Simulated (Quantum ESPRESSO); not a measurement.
# Hf (Im-3m) in Quantum ESPRESSO: a series of runs

The runs below take Hf through single point, equation of state, with PBEsol.

Everything below comes from runs of Quantum ESPRESSO 7.5. Logs are shortened: lines on timing, memory, paths and dates and some standing lists are left out, and cuts for length are marked.

## 1. The crystal as given

Symmetry: Im-3m, No. 229, cubic system. Conventional cell: a = 3.610 Å, b = 3.610 Å, c = 3.610 Å, α = 90.00°, β = 90.00°, γ = 90.00°. Hf (site symmetry m-3m) is surrounded by 8 Hf at 3.13 Å.

This isn't the form of Hf at room conditions, which is hcp.

## 2. Single point, PBEsol, 22.11 Å³/atom

File pw.in:

```
&CONTROL
  calculation = 'scf'
  prefix = 'pwscf'
  outdir = './tmp'
  pseudo_dir = './pseudo'
  tprnfor = .true.
  tstress = .true.
  disk_io = 'nowf'
/
&SYSTEM
  ibrav = 0
  nat = 1
  ntyp = 1
  ecutwfc = 58
  nbnd = 12
  occupations = 'smearing'
  smearing = 'fd'
  degauss = 0.00367493
/
&ELECTRONS
  conv_thr = 2d-10
  electron_maxstep = 120
  mixing_beta = 0.5
/
ATOMIC_SPECIES
Hf   178.4900 Hf.upf
CELL_PARAMETERS angstrom
  -1.7681529262    1.7681529262    1.7681529262
   1.7681529262   -1.7681529262    1.7681529262
   1.7681529262    1.7681529262   -1.7681529262
ATOMIC_POSITIONS crystal
Hf     0.0000000000    0.0000000000    0.0000000000
K_POINTS automatic
10 10 10 0 0 0
```

Potentials or basis: PseudoDojo 0.4.1 SR PBEsol standard.

Run with:

```sh
OMP_NUM_THREADS=1 pw.x -in pw.in > pw.out
```

pw.out:

```text
This program is part of the open-source Quantum ESPRESSO suite
     for quantum simulation of materials; please cite
[... 9 lines left out ...]
     --------------------
     sticks:   dense  smooth     PW     G-vecs:    dense   smooth      PW
     Sum         579     579    217                 8853     8853    1985

     Using Slab Decomposition

     bravais-lattice index     =            0
     lattice parameter (alat)  =       5.7873  a.u.
     unit-cell volume          =     149.2162 (a.u.)^3
     number of atoms/cell      =            1
     number of atomic types    =            1
     number of electrons       =        12.00
     number of Kohn-Sham states=           12
     kinetic-energy cutoff     =      58.0000  Ry
     charge density cutoff     =     232.0000  Ry
     scf convergence threshold =      2.0E-10
     mixing beta               =       0.5000
     number of iterations used =            8  plain     mixing
     Exchange-correlation= PBESOL
                           (   1   4  10   8   0   0   0)

     celldm(1)=   5.787344  celldm(2)=   0.000000  celldm(3)=   0.000000
     celldm(4)=   0.000000  celldm(5)=   0.000000  celldm(6)=   0.000000

     crystal axes: (cart. coord. in units of alat)
               a(1) = (  -0.577350   0.577350   0.577350 )
               a(2) = (   0.577350  -0.577350   0.577350 )
               a(3) = (   0.577350   0.577350  -0.577350 )

     reciprocal axes: (cart. coord. in units 2 pi/alat)
               b(1) = ( -0.000000  0.866025  0.866025 )
               b(2) = (  0.866025 -0.000000  0.866025 )
               b(3) = (  0.866025  0.866025  0.000000 )

     PseudoPot. # 1 for Hf read from file:
     Hf.upf
     Pseudo is Norm-conserving + core correction, Zval = 12.0
     Generated using ONCVPSP code by D. R. Hamann
     Using radial grid of 1656 points,  8 beta functions with:
                l(1) =   0
                l(2) =   0
                l(3) =   1
                l(4) =   1
                l(5) =   2
                l(6) =   2
                l(7) =   3
                l(8) =   3

     atomic species   valence    mass     pseudopotential
     Hf               12.00   178.49000     Hf( 1.00)

     48 Sym. Ops., with inversion, found

   Cartesian axes

     site n.     atom                  positions (alat units)
         1        Hf     tau(   1) = (   0.0000000   0.0000000   0.0000000  )

     number of k points=    47  Fermi-Dirac smearing, width (Ry)=  0.0037
                       cart. coord. in units 2pi/alat
        k(    1) = (   0.0000000   0.0000000   0.0000000), wk =   0.0020000
        k(    2) = (   0.0866025   0.0866025   0.0000000), wk =   0.0240000
        k(    3) = (   0.1732051   0.1732051   0.0000000), wk =   0.0240000
        k(    4) = (   0.2598076   0.2598076   0.0000000), wk =   0.0240000
        k(    5) = (   0.3464102   0.3464102   0.0000000), wk =   0.0240000
        k(    6) = (  -0.4330127  -0.4330127   0.0000000), wk =   0.0120000
[... 39 lines left out ...]
        k(   46) = (  -0.8660254  -0.0866025  -0.0866025), wk =   0.0240000
        k(   47) = (  -0.8660254  -0.8660254  -0.8660254), wk =   0.0020000

     Dense  grid:     8853 G-vectors     FFT dimensions: (  30,  30,  30)

     Initial potential from superposition of free atoms

     starting charge      11.9983, renormalised to      12.0000
     Starting wfcs are   10 randomized atomic wfcs +    2 random wfcs

     Self-consistent Calculation

     iteration #  1     ecut=    58.00 Ry     beta= 0.50
     Davidson diagonalization with overlap
     ethr =  1.00E-02,  avg # of iterations =  4.2

     Threshold (ethr) on eigenvalues was too large:
     Diagonalizing with lowered threshold

     Davidson diagonalization with overlap
     ethr =  1.21E-04,  avg # of iterations =  2.7

     total energy              =    -112.74965037 Ry
     estimated scf accuracy    <       0.01557412 Ry
[... 36 lines left out ...]
     iteration #  7     ecut=    58.00 Ry     beta= 0.50
     Davidson diagonalization with overlap
     ethr =  4.83E-12,  avg # of iterations =  3.4

     End of self-consistent calculation

          k = 0.0000 0.0000 0.0000 (  1061 PWs)   bands (ev):

   -47.1794 -15.4103 -15.4103 -15.4103   7.2308  15.8298  15.8298  15.8298
    18.6614  18.6614  27.6140  27.6140
[... 18 lines left out ...]
   -47.1144 -16.1910 -15.6626 -15.4141  10.7076  13.9388  14.9134  18.5605
    19.3086  20.9032  25.4855  25.5123

          k =-0.4330-0.4330 0.0000 (  1108 PWs)   bands (ev):

   -47.1075 -16.2678 -15.6885 -15.4145  10.8933  13.7843  15.4362  18.4857
    19.5102  22.0398  24.6378  24.8531

          k = 0.1732 0.0866 0.0866 (  1100 PWs)   bands (ev):
[... 81 lines left out ...]
   -47.1024 -15.9557 -15.9557 -15.5940  12.8902  13.8493  13.8493  19.4455
    19.4455  20.9104  25.2474  25.2474

          k =-0.0000-0.1732 0.3464 (  1107 PWs)   bands (ev):

   -47.1267 -15.9733 -15.6246 -15.4778  10.1993  14.5249  14.7140  17.3199
    18.8205  19.4892  26.5562  28.9794

          k = 0.0866-0.0866 0.3464 (  1107 PWs)   bands (ev):
[... 46 lines left out ...]
   -47.1320 -15.7647 -15.6122 -15.6122   9.8573  15.2506  15.7975  15.7975
    17.2531  19.6621  27.4663  31.2206

          k =-0.0000-0.0866 0.4330 (  1104 PWs)   bands (ev):

   -47.1117 -15.9453 -15.7030 -15.6401  11.0155  14.1093  15.6449  16.4153
    18.5803  19.4102  26.7446  30.6468

          k = 0.0000-0.1732 0.5196 (  1122 PWs)   bands (ev):
[... 21 lines left out ...]
   -47.0785 -16.0337 -16.0337 -15.6776  12.8656  12.8656  14.5852  19.0530
    19.0530  22.8341  24.6443  24.6443

          k =-0.0000-0.0000 0.5196 (  1120 PWs)   bands (ev):

   -47.0931 -15.9463 -15.7980 -15.7980  11.8582  13.3412  16.6626  16.6626
    18.8134  18.8685  27.7953  29.2745

          k = 0.0000-0.0866 0.6062 (  1125 PWs)   bands (ev):
[... 26 lines left out ...]
   -47.0535 -16.0105 -16.0105 -16.0105  11.6944  11.6944  21.1880  21.1880
    21.1880  21.6098  21.6098  21.6098

     the Fermi energy is    14.3202 ev

!    total energy              =    -112.75077941 Ry
     estimated scf accuracy    <          1.5E-10 Ry
     smearing contrib. (-TS)   =      -0.00099632 Ry
     internal energy E=F+TS    =    -112.74978308 Ry

     The total energy is F=E-TS. E is the sum of the following terms:
     one-electron contribution =     -20.07268969 Ry
     hartree contribution      =      14.03785810 Ry
     xc contribution           =     -28.29551430 Ry
     ewald contribution        =     -78.41943719 Ry

     convergence has been achieved in   7 iterations

     Forces acting on atoms (cartesian axes, Ry/au):

     atom    1 type  1   force =     0.00000000    0.00000000    0.00000000

     Total force =     0.000000     Total SCF correction =     0.000000

     Computing stress (Cartesian axis) and pressure

          total   stress  (Ry/bohr**3)                   (kbar)     P=      -33.20
  -0.00022566   0.00000000   0.00000000          -33.20        0.00        0.00
   0.00000000  -0.00022566   0.00000000            0.00      -33.20        0.00
   0.00000000   0.00000000  -0.00022566            0.00        0.00      -33.20

=------------------------------------------------------------------------------=
   JOB DONE.
=------------------------------------------------------------------------------=
```

It took 8.7 s on 1 thread of Arm Neoverse V1, shared host; peak memory 0.05 GiB.

Results:

- Free energy: -1534.0525 eV
- Pressure: -3.3 GPa
- Band gap on the k mesh: none (metal or under the smearing width)

## 3. Single point, PBEsol, 22.58 Å³/atom

Changes to pw.in since step 2:

```diff
@@ -27,5 +27,5 @@
 CELL_PARAMETERS angstrom
-  -1.7681529262    1.7681529262    1.7681529262
-   1.7681529262   -1.7681529262    1.7681529262
-   1.7681529262    1.7681529262   -1.7681529262
+  -1.7806051177    1.7806051177    1.7806051177
+   1.7806051177   -1.7806051177    1.7806051177
+   1.7806051177    1.7806051177   -1.7806051177
 ATOMIC_POSITIONS crystal
```

Potentials or basis: PseudoDojo 0.4.1 SR PBEsol standard.

Run with:

```sh
OMP_NUM_THREADS=1 pw.x -in pw.in > pw.out
```

Wall time 9.5 s (1 thread of Arm Neoverse V1, shared host); peak memory 0.05 GiB.

The run converged. Its results:

```yaml
Free_energy: -1534.0399 eV
Pressure: -5.3 GPa
Band_gap_on_the_k_mesh: none (metal or under the smearing width)
```

## 4. Single point, PBEsol, 23.05 Å³/atom

Changes to pw.in since step 3:

```diff
@@ -27,5 +27,5 @@
 CELL_PARAMETERS angstrom
-  -1.7806051177    1.7806051177    1.7806051177
-   1.7806051177   -1.7806051177    1.7806051177
-   1.7806051177    1.7806051177   -1.7806051177
+  -1.7928855410    1.7928855410    1.7928855410
+   1.7928855410   -1.7928855410    1.7928855410
+   1.7928855410    1.7928855410   -1.7928855410
 ATOMIC_POSITIONS crystal
```

Run with:

```sh
OMP_NUM_THREADS=1 pw.x -in pw.in > pw.out
```

It took 9.7 s on 1 thread of Arm Neoverse V1, shared host; peak memory 0.05 GiB.

Results (log left out):

```
Free energy            : -1534.0217 eV
Pressure               : -7.1 GPa
Band gap on the k mesh : none (metal or under the smearing width)
```

## 5. Single point, PBEsol, 23.52 Å³/atom

Changes to pw.in since step 4:

```diff
@@ -27,5 +27,5 @@
 CELL_PARAMETERS angstrom
-  -1.7928855410    1.7928855410    1.7928855410
-   1.7928855410   -1.7928855410    1.7928855410
-   1.7928855410    1.7928855410   -1.7928855410
+  -1.8050000000    1.8050000000    1.8050000000
+   1.8050000000   -1.8050000000    1.8050000000
+   1.8050000000    1.8050000000   -1.8050000000
 ATOMIC_POSITIONS crystal
```

Run with:

```sh
OMP_NUM_THREADS=1 pw.x -in pw.in > pw.out
```

It took 9.7 s on 1 thread of Arm Neoverse V1, shared host; peak memory 0.05 GiB.

It converged, with:

| Item | Value |
| --- | --- |
| Free energy | -1533.9986 eV |
| Pressure | -8.7 GPa |
| Band gap on the k mesh | none (metal or under the smearing width) |

## 6. Single point, PBEsol, 23.99 Å³/atom

Changes to pw.in since step 5:

```diff
@@ -27,5 +27,5 @@
 CELL_PARAMETERS angstrom
-  -1.8050000000    1.8050000000    1.8050000000
-   1.8050000000   -1.8050000000    1.8050000000
-   1.8050000000    1.8050000000   -1.8050000000
+  -1.8169539908    1.8169539908    1.8169539908
+   1.8169539908   -1.8169539908    1.8169539908
+   1.8169539908    1.8169539908   -1.8169539908
 ATOMIC_POSITIONS crystal
```

Potentials or basis: PseudoDojo 0.4.1 SR PBEsol standard.

Run with:

```sh
OMP_NUM_THREADS=1 pw.x -in pw.in > pw.out
```

Wall time 9.8 s (1 thread of Arm Neoverse V1, shared host); peak memory 0.05 GiB.

The run converged. Its results:

```yaml
Free_energy: -1533.9709 eV
Pressure: -10.2 GPa
Band_gap_on_the_k_mesh: none (metal or under the smearing width)
```

## 7. Single point, PBEsol, 24.46 Å³/atom

Changes to pw.in since step 6:

```diff
@@ -27,5 +27,5 @@
 CELL_PARAMETERS angstrom
-  -1.8169539908    1.8169539908    1.8169539908
-   1.8169539908   -1.8169539908    1.8169539908
-   1.8169539908    1.8169539908   -1.8169539908
+  -1.8287527239    1.8287527239    1.8287527239
+   1.8287527239   -1.8287527239    1.8287527239
+   1.8287527239    1.8287527239   -1.8287527239
 ATOMIC_POSITIONS crystal
```

Run with:

```sh
OMP_NUM_THREADS=1 pw.x -in pw.in > pw.out
```

Run time: 9.9 s. Hardware: 1 thread of Arm Neoverse V1, shared host; peak memory 0.05 GiB.

The run converged. Its results:

```yaml
Free_energy: -1533.9391 eV
Pressure: -11.5 GPa
Band_gap_on_the_k_mesh: none (metal or under the smearing width)
```

## 8. Single point, PBEsol, 24.93 Å³/atom

Changes to pw.in since step 7:

```diff
@@ -27,5 +27,5 @@
 CELL_PARAMETERS angstrom
-  -1.8287527239    1.8287527239    1.8287527239
-   1.8287527239   -1.8287527239    1.8287527239
-   1.8287527239    1.8287527239   -1.8287527239
+  -1.8404011445    1.8404011445    1.8404011445
+   1.8404011445   -1.8404011445    1.8404011445
+   1.8404011445    1.8404011445   -1.8404011445
 ATOMIC_POSITIONS crystal
```

Run with:

```sh
OMP_NUM_THREADS=1 pw.x -in pw.in > pw.out
```

It took 9.8 s on 1 thread of Arm Neoverse V1, shared host; peak memory 0.05 GiB.

It converged, with:

```yaml
Free_energy: -1533.9035 eV
Pressure: -12.7 GPa
Band_gap_on_the_k_mesh: none (metal or under the smearing width)
```

## 9. Equation of state, PBEsol

Potentials or basis: PseudoDojo 0.4.1 SR PBEsol standard.

This step only gathers the single runs of the series.

Results:

```yaml
Equilibrium_volume: "21.42 Å³/atom (rough: see the caveat)"
Bulk_modulus: 110 GPa (rough)
```

Energy against volume, from the lowest point:
| volume (Å³/atom) | energy (meV/atom) |
| --- | --- |
| 22.112 | 0.00 |
| 22.582 | 12.62 |
| 23.052 | 30.77 |
| 23.523 | 53.93 |
| 23.993 | 81.64 |
| 24.464 | 113.45 |
| 24.934 | 148.97 |

Caveat: the minimum lies near or beyond the end of the volumes run.
